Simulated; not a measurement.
# SiO$_{2}$: random displacements

Method: DFT r2SCAN, scalar-relativistic, plane waves, PAW. The runs took a 500 eV cutoff, a Γ-centred 6×6×4 mesh and Gaussian smearing (0.05 eV). No spin polarisation. Energies are free energies at this smearing, counted from the undisturbed cell; pressure is positive in compression.

Zero of the scan (relaxed at this level):

```yaml
crystal:
  lattice:
    - [4.26245, -2.46090, 0.00000]
    - [4.26245, 2.46090, 0.00000]
    - [0.00000, 0.00000, 5.41684]
  atoms:
    - { symbol: Si, position: [0.46900, 0.00010, 0.16667] }
    - { symbol: Si, position: [0.53079, 0.46921, 0.50000] }
    - { symbol: Si, position: [0.99990, 0.53100, 0.83333] }
    - { symbol: O, position: [0.26869, 0.58688, 0.71525] }
    - { symbol: O, position: [0.85548, 0.41331, 0.61808] }
    - { symbol: O, position: [0.58669, 0.14452, 0.38192] }
    - { symbol: O, position: [0.14433, 0.26894, 0.04860] }
    - { symbol: O, position: [0.41312, 0.73131, 0.28475] }
    - { symbol: O, position: [0.73106, 0.85567, 0.95140] }
```

The atoms are displaced (Å, in the unstrained cell):

| atom | ux | uy | uz |
| --- | --- | --- | --- |
| Si1 | -0.070 | -0.562 | -0.118 |
| Si2 | 0.255 | 0.298 | -0.118 |
| Si3 | -0.127 | 0.034 | 0.237 |
| O4 | 0.150 | 0.242 | -0.016 |
| O5 | -0.082 | 0.166 | 0.412 |
| O6 | -0.295 | 0.433 | -0.115 |
| O7 | 0.195 | -0.101 | -0.170 |
| O8 | -0.170 | -0.251 | 0.208 |
| O9 | 0.144 | -0.258 | -0.321 |

Strain (Voigt, engineering shear): (-0.0046, 0.0024, 0.0041, -0.0066, 0.0081, 0.0061).

(1) What are the energy change, the stress and the forces?

Results:

(1) ΔE = 5445.8 meV/atom; stress (xx, yy, zz, yz, xz, xy; compression positive) (16.90, 96.20, 194.22, -94.99, -36.71, 37.87) GPa; gap on the mesh 0.93 eV.
```
atom Fx (eV/Å) Fy Fz
 Si1       3.85   10.39     1.47
 Si2     -42.41  -74.14   164.88
 Si3      -3.39  -22.70   -11.89
  O4       0.19   -1.61    -1.96
  O5      -6.83    1.34    -8.66
  O6      -0.62   -5.26    -0.10
  O7      -3.34  -11.89     7.69
  O8      41.60   72.40  -160.23
  O9      10.95   31.46     8.80
```

Cost: 1 run of about 1.3 core-minutes, on Arm Neoverse V1 (shared hosts).